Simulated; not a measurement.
Crystal: CuPd (Skaergaardite).

```xyz
2
Lattice="2.9880 0.0000 0.0000 0.0000 2.9880 0.0000 0.0000 0.0000 2.9880" Properties=species:S:1:pos:R:3 pbc="T T T"
Pd    1.4940    1.4940    1.4940
Cu    0.0000    0.0000    0.0000
```

A run of the program on this cell left the log below. Logs are shortened: lines on timing, memory, paths and dates and some standing lists are left out, and cuts for length are marked.

```text
Warning: RAYON_NUM_THREADS=2 ignored (pool sized by the plan → 2); use --threads N
Engine: dft, aarch64-unknown-linux-gnu
Pseudopotentials: kind: paw
Pseudopotential: Pd, paw, valence charge 18, recommended cutoff 420 eV (normal), Pd.paw
Pseudopotential: Cu, paw, valence charge 19, recommended cutoff 420 eV (normal), Cu.paw
Functional definition: PBE
  parameter kappa = 0.804
  parameter beta = 0.06672455060314922
  exchange = pbe_x(kappa = kappa, mu = beta*pi^2/3)
  correlation = pbe_c(beta = beta)
Crystal: 2 atoms, lattice volume = 26.677 Å³
Basis set: ecut = 420 eV, 485 PW (Γ), exchange–correlation on 40×40×40 points (8 copies of the dense FFT grid, shifted against one another)
Bands: 23, of which v1, the nominal top of the filled ones, is band 19 counted from 1 (18 counted from 0)
Symmetry: 48 space group operations
Space group: Pm-3m (ITA 221), of the structure as read, at distance tolerance 3.0e-5 Å
k-points: 35 of 729
Non-local potential: Pd, projectors of the file, l = 0: 2, l = 1: 2, l = 2: 2, l = 3: 1
Non-local potential: Cu, projectors of the file, l = 0: 3, l = 1: 2, l = 2: 3, l = 3: 1
PAW form: soft (Blöchl's): semilocal exchange-correlation on the pseudo side does not see the compensation charge
PAW one-centre angular grid: Pd, 590 points (default); XC on 64 Gauss nodes
PAW one-centre angular grid: Cu, 590 points (default); XC on 64 Gauss nodes
Initial density: superposition of atomic densities (neutral atoms: chi_scale 0, normalization atom), corrected by the library's trained network
Initial wavefunctions: pseudopotential atomic-orbital guess
Functional: x = pbe(κ = 0.804, μ = 0.2195149727645171), c = pbe(β = 0.06672455060314922)
SCF iter   1: F=—  HF=-13598.244895 eV  |F-HF|=—  |Δ(HF+E_count)|=         —  Δρ=3.57e-3  dr2=3.25e-3  ethr=1.77e-3  ⟨swp⟩=5.9  Hψ=3304  notcnv=0
preconditioner: auto → none  [metal: Δε(μ)=0.027 eV  Ē_g=10.645 eV  σ=0.050 eV  W_gap=0.13  n_scr=6 (ndim 8)  ℏωp=32.9 eV  f_vac=0.000  D(μ)=1.69/eV (n_scr^D=18)  sad-step TF]
SCF iter   2: F=—  HF=-13598.245213 eV  |F-HF|=—  |Δ(HF+E_count)|=   3.18e-4  Δρ=1.99e-3  dr2=1.30e-3  ethr=8.79e-6  ⟨swp⟩=2.1  Hψ=1403  notcnv=0
SCF iter   3: F=—  HF=-13598.245078 eV  |F-HF|=—  |Δ(HF+E_count)|=   1.35e-4  Δρ=7.07e-4  dr2=6.93e-5  ethr=3.52e-6  ⟨swp⟩=2.3  Hψ=1115  notcnv=0
SCF iter   4: F=—  HF=-13598.244979 eV  |F-HF|=—  |Δ(HF+E_count)|=   9.88e-5  Δρ=1.07e-4  dr2=3.35e-6  ethr=1.87e-7  ⟨swp⟩=2.1  Hψ=1189  notcnv=0
iter 5 did not close the SCF: its close was put off for the readings that it lacked (scf_convergence_deferred on its scf_iter line)
SCF iter   5: F=-13598.244979 eV  HF=-13598.244979 eV  |F-HF|=1.76e-8  |Δ(HF+E_count)|=   4.62e-7  Δρ=1.39e-5  dr2=2.49e-8  ethr=9.07e-9  ⟨swp⟩=2.7  Hψ=1244  notcnv=0
SCF iter   6: F=-13598.244979 eV  HF=-13598.244979 eV  |F-HF|=1.27e-9  |Δ(HF+E_count)|=   2.87e-8  Δρ=4.39e-6  dr2=2.56e-9  ethr=6.73e-11  ⟨swp⟩=5.5  Hψ=4629  notcnv=0
SCF 1 converged in 6 iterations: F = -13598.244979 eV  dr2 = 2.56e-9
  greatest PAW one-centre occupation: 1.000 electrons in one spin orbital (limit 2), on the Cu atom at site 1 (counted from 0), in its partial waves of l = 0
SCF converged after 6 iterations
Free energy (F): -13598.244979 eV
Harris-Foulkes:  -13598.244979 eV  (|F-HF|=1.27e-9)
Internal energy: -13598.230765 eV  (E = F + TS)
E sigma→0 (E₀):  -13598.237872 eV
Entropy (-TS):   -0.014214 eV (-7.107 meV/atom)
Fermi energy:    17.962128 eV
--- Per-component energies (eV) ---
  E_band       = -485.999827
  E_kinetic    = 814.673472
  E_local      = -5889.707485  (includes V_loc(G=0)·N_el)
  E_nonlocal   = 608.983618
  E_hartree    = 2545.820566
  E_xc         = -258.330397
  E_vxc        = -327.335116  (∫ρ·V_xc dr)
  E_paw        = -5414.823702  (= ΣΔE_a)
  E_vpaw       = -784.260723  (= ΣTr[D̂ρ^β])
  E_aug_tail   = 0.000449  (compensation charges beyond the density's cutoff)
  E_ewald      = -6004.847285
  E_smearing   = -0.014214  (= −TS)
  E_closure    = 0.000000  (closes the sum)
  Σ components = -13598.244979   (vs F -13598.244979, Δ=0.00e0)
--- Forces (eV/Å), atoms counted from 1 ---
  atom   1  Pd    -0.00000000     0.00000000     0.00000000
  atom   2  Cu    -0.00000000     0.00000000    -0.00000000
  max |Σ_I F_I| component: 1.29e-29 eV/Å
--- Stress (GPa, compression-positive) ---
        4.431678      -0.000000       0.000000
       -0.000000       4.431678       0.000000
        0.000000       0.000000       4.431678
  P = ⅓ Tr σ = 4.4317 GPa (44.317 kbar)
--- Band table (eV; the first three rows and the last of 35) ---
  k-point 0: bands = ["-93.7375", "-65.8104", "-51.1135", "-51.1135", "-51.1135", "-31.5063", "-31.5063", "-31.5063", "10.1972", "13.4631", "13.4631", "15.5534", "15.5534", "15.5534", "16.8747", "16.8747", "17.8443", "17.8443", "17.8443", "26.9200", "26.9200", "26.9200", "33.9586"]
  k-point 1: bands = ["-93.7375", "-65.8098", "-51.1145", "-51.1135", "-51.1135", "-31.5172", "-31.5055", "-31.5055", "10.4343", "13.5570", "13.5812", "15.5517", "15.5517", "15.6152", "16.7780", "16.9131", "17.6314", "17.6314", "17.7764", "25.5764", "27.3993", "27.3993", "33.7910"]
  k-point 2: bands = ["-93.7374", "-65.8081", "-51.1168", "-51.1132", "-51.1132", "-31.5446", "-31.5036", "-31.5036", "11.1146", "13.8272", "13.8769", "15.5618", "15.5618", "15.7926", "16.4998", "17.0190", "17.1304", "17.1304", "17.5837", "23.1354", "28.6907", "28.6907", "33.3681"]
  k-point 34: bands = ["-93.7364", "-65.7935", "-51.1202", "-51.1201", "-51.1201", "-31.5782", "-31.5781", "-31.5781", "14.0047", "14.1351", "14.1351", "15.3673", "15.3673", "15.3796", "16.7572", "16.7572", "17.6935", "17.6935", "23.8299", "24.7735", "25.5328", "25.5328", "27.9549"]
```

Question: Write the input and the command behind it.

Answer: Single point with PBE, no spin polarisation. The files as run (others can give the same):

input.yaml
```yaml
crystal:
  lattice:
    - [2.988, 0.0, 0.0]
    - [0.0, 2.988, 0.0]
    - [0.0, 0.0, 2.988]
  atoms:
    - { symbol: Pd, position: [0.5, 0.5, 0.5] }
    - { symbol: Cu, position: [0.0, 0.0, 0.0] }
hamiltonian:
  xc: pbe
  pseudopotentials: { kind: paw }
kpoints:
  mp_grid: { grid: [9, 9, 9] }
scf:
  occupations: { method: fermi_dirac, width: 0.05 }
output:
  forces: true
  stress: true
  eigenvalues: true
  write_density: true
  write_potential: true
  elf: true
  volumetric_format: npy
```

Potentials or basis: built-in PAW.
Launch:
```bash
$ dft run input.yaml --threads 2 --pin off --max-ram 5120MiB --backend cpu --events-out ev --progress --plain --runs-dir out
```

Cost: the PBE single point behind this (2 atoms in its input) took 0.74 s on 2 threads of Arm Neoverse V2, with a peak memory of 0.3 GiB. The host was shared, and the program was a development build.
